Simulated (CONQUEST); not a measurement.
# GaN under changes of volume

One of the cells (11.444 Å³/atom); the others are scaled copies at fixed shape and fractional positions:

```
Ga N
1.0
     3.18693    0.00000    0.00000
     0.00000    3.18693    0.00000
     0.00000    0.00000    4.50700
Ga N
2 2
Direct
  0.00000 0.00000 0.00000
  0.50000 0.50000 0.50000
  0.00000 0.50000 0.75000
  0.50000 0.00000 0.25000
```

The cell is a database's computed one.

- Program: CONQUEST 1.3
- Functional: PBE
- Potentials or basis: PseudoDojo NC PBE, SZ, grid of 36 × 36 × 48 points
- k mesh: 8 × 8 × 6
- Occupations: fermi-dirac, width 0.05 eV
- Spin: no spin polarisation

```tsv
volume (Å³/atom)	energy over the lowest point (meV/atom)	pressure (GPa)	gap on the mesh (eV)
10.757	?	?	?
10.986	100.85	25.6	2.17
11.215	68.42	19.5	2.02
11.444	43.26	15.6	1.86
11.673	23.66	11.8	1.71
11.902	9.31	8.3	1.57
12.131	0.00	4.7	1.43
```

Question: What does the run at 10.757 Å³/atom give?

Answer: Energy over the lowest point 141.47 meV/atom; pressure 31.1 GPa; gap on the mesh 2.33 eV.

Worked out: A Birch-Murnaghan fit of order 3 (a polynomial in V^(-2/3)) to the other rows has no minimum within the range. It gives 140.64 meV/atom at 10.757 Å³/atom, against the run's 141.47, and -dE/dV = 30.8 GPa, against 31.1. A straight line through the other rows of the gap, of slope -7.49 eV per unit of ln V, extrapolates to 2.33 eV, against the run's 2.33.

Energies are extrapolated to zero smearing.

Caveats: the atomic basis is small; the basis of atomic orbitals isn't converged, which shifts pressures, moduli and gaps; the run breaks the cell's symmetry a little.

A mesh can miss the band edges. Spin-orbit coupling on Ga is left out.

Cost: 7 timed runs behind this (PBE equation of state) took 20 to 24 s of wall time each (median 23 s), on one thread of Intel Xeon 6975P-C (Granite Rapids). Launch command: `Conquest`. The hosts were shared, so the times are rough.
